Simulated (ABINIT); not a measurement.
The system is SiC (Moissanite 3C).

```
Si C
1.0
     0.00000    2.17900    2.17900
     2.17900    0.00000    2.17900
     2.17900    2.17900    0.00000
Si C
1 1
Direct
  0.00000 0.00000 0.00000
  0.75000 0.75000 0.75000
```

Program: ABINIT 10.8.3 (patched build). Alike in all runs: task single point; potentials or basis JTH PAW PBE v2.0; no spin polarisation; cell as given; k mesh 10 × 10 × 10; cutoff (eV) 626; smearing fermi-dirac 0.05 eV.

Question: Order these runs on this cell by their pressure, lowest first.
A. level r2SCAN
B. level AM05
C. level LDA
D. level PBE
E. level RPBE

Answer: C (-4.2 GPa), B (-1.1 GPa), A (1.2 GPa), D (2.8 GPa), E (5.8 GPa).

Caveats: the PAW data sets were made with another functional, which shifts forces and pressure a little (some runs).

Run times: 5 timed runs behind this (inputs of 2 atoms) took 8 to 36 s of wall time each (median 9.2 s), on one thread of Arm Neoverse V2. The hosts were shared, so the times are rough.
